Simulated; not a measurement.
The system is GeSe.

```
CELL_PARAMETERS angstrom
0.00000 2.80845 2.80845
2.80845 0.00000 2.80845
2.80845 2.80845 0.00000
ATOMIC_POSITIONS crystal
Se 0.50000 0.50000 0.50000
Ge 0.00000 0.00000 0.00000
```

Measurements of this composition are mostly on another form, of space group No. 62.

| Property | Result |
| --- | --- |
| Program | unnamed code |
| Task | relaxation of cell and atoms |
| Functional | BLYP |
| Potentials or basis | built-in PAW |
| Cutoff | 420 eV (not typed: the program's choice for these potentials) |
| k mesh | 8 × 8 × 8 |
| Occupations | fermi-dirac, width 0.05 eV |
| Spin | no spin polarisation |

At the start: volume 22.15 Å³/atom.

How do energy, volume and symmetry change on relaxing?

It ends after 5 steps and the volume is 24.73 Å³/atom (+11.6 %); space group Fm-3m (No. 225, to 0.05 Å).

Step by step:
| step | energy change (eV) | largest force (eV/Å) | volume (Å³) |
| --- | --- | --- | --- |
| 1 | 0.0000 | 0.0000 | 44.30 |
| 2 | -0.0891 | 0.0000 | 50.98 |
| 3 | -0.0960 | 0.0000 | 49.67 |
| 4 | -0.0962 | 0.0000 | 49.46 |
| 5 | -0.0971 | 0.0000 | 49.46 |

Final structure:
```cif
data_structure
_symmetry_space_group_name_H-M 'P 1'
_symmetry_Int_Tables_number 1
_cell_length_a 4.1202
_cell_length_b 4.1202
_cell_length_c 4.1202
_cell_angle_alpha 60.000
_cell_angle_beta 60.000
_cell_angle_gamma 60.000
_cell_volume 49.46
loop_
_atom_site_label
_atom_site_type_symbol
_atom_site_fract_x
_atom_site_fract_y
_atom_site_fract_z
_atom_site_occupancy
Se1 Se 0.50000 0.50000 0.50000 1
Ge1 Ge 0.00000 0.00000 0.00000 1
```

Caveat: the plane-wave basis is chosen anew once the cell has moved, so the energies of steps on either side of that aren't comparable; the PAW data sets come from PBE, with cores solved anew for the run's functional, which leaves a small shift of forces and pressure.

Time and hardware: the BLYP cell relaxation behind this (2 atoms in its input) took 2.6 s (wall time) on 2 threads of Intel Xeon 6975P-C (Granite Rapids), with a peak memory of 0.41 GiB. The command was `dft run input.yaml --threads 2 --pin off --max-ram 5632MiB --backend cpu --events-out ev --progress --plain --runs-dir out`. The host was shared with other jobs. The program was a development build.
